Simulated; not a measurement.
LuPd3: pressure against volume, fitted

```yaml
crystal:
  lattice:
    - [4.02900, 0.00000, 0.00000]
    - [0.00000, 4.02900, 0.00000]
    - [0.00000, 0.00000, 4.02900]
  atoms:
    - { symbol: Lu, position: [0.00000, 0.00000, 0.00000] }
    - { symbol: Pd, position: [0.00000, 0.50000, 0.50000] }
    - { symbol: Pd, position: [0.50000, 0.00000, 0.50000] }
    - { symbol: Pd, position: [0.50000, 0.50000, 0.00000] }
```

Atoms are numbered in the order listed.

The conventional cell has a = 4.029 Å, b = 4.029 Å, c = 4.029 Å, α = 90.00°, β = 90.00°, γ = 90.00°. Around Lu (atom 1) lie 12 Pd at 2.85 Å. Around Pd (atom 2) lie 4 Lu at 2.85 Å and 8 Pd at 2.85 Å.

The cell comes from COD entry 1523562, which wasn't checked; take it as a given geometry.

Spin polarisation is left out, and whether a magnetic state lies lower isn't shown here.

No spin–orbit coupling, which matters for the heavy atoms here.

Method: DFT, LDA, all-electron LAPW, scalar-relativistic.

The runs use a Γ-centred 10×10×10 k mesh, Fermi–Dirac smearing of 0.05 eV, basis error target 1 meV/atom, no spin polarisation.

The cell is scaled evenly. Fractional coordinates are held (clamped ions).

| V (Å³/atom) | P (GPa) |
| --- | --- |
| 15.697 | 0.02 |
| 16.024 | -3.41 |
| 16.187 | -4.97 |
| 16.351 | -6.44 |
| 16.514 | -7.82 |
| 16.678 | -9.11 |
| 17.005 | -11.47 |
| 17.332 | -13.55 |

Problem. Fit a third-order Birch–Murnaghan curve to the pressures.

Solution. P = (3B0/2)(y^(7/2) − y^(5/2))[1 + (3/4)(B0′ − 4)(y − 1)] with y = (V0/V)^(2/3) fits within 0.01 GPa for V0 = 15.698 Å³/atom, B0 = 175.0 GPa and B0′ = 4.98.

Problem. Predict the pressure at the withheld volume, 15.369 Å³/atom.

Solution. There y = 1.0142, so the fit gives 3.91 GPa; the run gave 3.90 GPa.

Time and hardware: 9 timed runs behind this (inputs of 4 atoms) took 2 to 3.1 min of wall time each (median 2.4 min), on one thread of AMD EPYC 7R43 (Zen 3) or Arm Neoverse V1. Launch command: `dft run input.yaml --threads 1 --pin off --max-ram 4096MiB --backend cpu --events-out ev --progress --plain --runs-dir out`. The hosts were shared, so the times are rough. The program was a development build.
